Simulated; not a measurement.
## What moves the field gradients of Mo3Se4?

Cell of run 1: a structure deposited in the COD, ions relaxed with PBE at fixed cell.

Space group R-3:H (No. 148); a = 9.5450, c = 11.2100 Å, γ = 120.00°.

| site | Wyckoff | site symmetry | x | y | z |
| --- | --- | --- | --- | --- | --- |
| Mo | 18f | 1 | 0.8288 | 0.8484 | 0.3944 |
| Se7 | 18f | 1 | 0.9615 | 0.6705 | 0.4181 |
| Se13 | 6c | 3. | 0.0000 | 0.0000 | 0.2138 |

One atom of each set is listed; the run and its k-mesh use a cell of 14 atoms with edges of 6.66, 6.66, 6.66 Å.

All runs are DFT with the program (plane waves and PAW, scalar-relativistic unless spin–orbit coupling is named, Γ-centred meshes, Fermi–Dirac smearing where given) in this cell.

Run 1: PBE, atoms relaxed; 420 eV, 6×6×6 k-points, smearing 0.05 eV.
Run 2: r2SCAN, at the relaxed atoms; 500 eV, 6×6×6 k-points, smearing 0.05 eV.
Run 3: PBE with spin–orbit coupling, at the relaxed atoms; 420 eV, 6×6×6 k-points, smearing 0.05 eV.
Run 4: LDA, at the relaxed atoms; 420 eV, 6×6×6 k-points, smearing 0.05 eV.
Run 5: PBEsol, at the relaxed atoms; 420 eV, 6×6×6 k-points, smearing 0.05 eV.

```
run  Mo V_zz (η)  Se7 V_zz (η)  Se13 V_zz (η)
  1  3.54 (0.66)  -8.81 (0.74)   -3.37 (0.00)
  2  3.58 (0.66)  -9.22 (0.73)   -3.57 (0.00)
  3  3.53 (0.65)  -8.76 (0.73)   -3.23 (0.00)
  4  3.65 (0.70)  -8.52 (0.75)   -3.31 (0.00)
  5            ?             ?              ?
```

V_zz in 10²¹ V/m².

(1) Estimate the row of run 5.

## Answers

(1) Mo: 3.57 (0.67); Se7: -8.54 (0.74); Se13: -3.53 (0.00). It lies nearest to run 4, from whose tensors on these sites it differs by 0.22 at most (largest principal value of the difference, on Se13). Taken one at a time, the functional (between the two that differ most) moves the tensors on these sites by up to 0.77 (largest principal value of the change, on Se7), spin–orbit coupling by 0.14 (Se13).

In runs 1, 2, 3, 4, 5 there is no gap above 0.1 eV, so the gradients can move by 10 % or more with the k-mesh. In runs 2, 4, 5 the atoms aren't at the calculated equilibrium (largest force 0.36, 0.55, 0.34 eV/Å). The cell isn't the equilibrium one in run 4 (calculated pressure -5 GPa), and the entry's cell may itself be off.

Time and hardware: 5 timed runs behind this (inputs of 14 atoms) needed 28 s to 5.6 min of wall time each (median 63 s), on 4 threads of Intel Xeon Platinum 8259CL (Skylake/Cascade Lake). Launch command: `dft run input.yaml --threads 4 --pin off --max-ram 8192MiB --backend cpu --events-out ev --progress --plain --runs-dir out`. The hosts were shared with other jobs. The program was a development build.
